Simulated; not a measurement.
This script makes relaxations under a series of pressures of AlP, space group P6_3mc with the Python package of the program (0.2.0).

Contents of `alp.xyz`:
```text
4
Lattice="3.86348279 0.0 0.0 -1.93174139 3.34587424 0.0 0.0 0.0 6.34144315" Properties=species:S:1:pos:R:3 pbc="T T T"
Al   -0.00000002    2.23058284    0.00043756
Al    1.93174141    1.11529140    3.17115913
P    -0.00000002    2.23058284    2.37760362
P     1.93174141    1.11529140    5.54832520
```

The script, `compress_alp.py`:
```python
# -*- coding: utf-8 -*-
import dft as az
import numpy as np

def edges_and_angles(cell):
    cell = np.asarray(cell)
    a, b, c = np.linalg.norm(cell, axis=1)
    cosines = cell[1] @ cell[2] / (b * c), cell[0] @ cell[2] / (a * c), cell[0] @ cell[1] / (a * b)
    return (a, b, c, *np.degrees(np.arccos(cosines)))

xtal = az.Crystal.from_extxyz("alp.xyz")

model = xtal.calculation().functional("pbesol").basis(550).kpoints(6, 6, 4).occupations("Fixed")

rows = []
for pressure in [0, 2, 4, 6, 8]:
    outcome = model.relax(cell=True, pressure=pressure, max_steps=100).run(threads=1)
    cell = outcome.lattice.cell_ang
    n_atoms = len(outcome.lattice.sites)
    volume = abs(np.linalg.det(cell)) / n_atoms
    enthalpy = outcome.report["free_energy_ev"] / n_atoms + pressure * volume / 160.21766
    rows.append((pressure, volume, enthalpy, *edges_and_angles(cell)))
    print(f"{pressure} GPa done: {volume:.4f} A^3/atom")

print(" P (GPa)  V (A^3/atom)  H (eV/atom)     a       b       c")
for row in rows:
    print("{:8.1f} {:12.4f} {:14.5f} {:7.4f} {:7.4f} {:7.4f}".format(*row[:6]))
p, v = np.array([row[0] for row in rows], float), np.array([row[1] for row in rows])
print("mean bulk modulus between rows (GPa):", np.round(-np.diff(p) / np.diff(np.log(v)), 1))
```

Its results, one of them left out:

| P (GPa) | relaxed V (Å³/atom) |
| --- | --- |
| 0 | 20.473 |
| 2 | 20.018 |
| 4 | 19.612 |
| 6 | 19.256 |
| 8 | ? |

What volume does the cell relax to at 8 GPa?

Murnaghan's form V = V0 (1 + B' P / B0)^(-1/B') through the 4 rows shown gives V0 = 20.473 Å³, B0 = 83.7 GPa and B' = 4.98, and so 18.933 Å³ an atom at 8 GPa. The run gave 18.923 Å³, 0.05 % away.

Notes:
- At a fixed pressure a relaxation lowers the enthalpy F + PV, while F alone can rise.
- This cell is a computed structure, which may not be the phase found in nature.
- Symmetry holds the cell in this phase, whether or not it is the stable one at each pressure.
- Finished in 54 s on 1 thread of Arm Neoverse V1, on a shared host, peak memory 0.4 GiB.
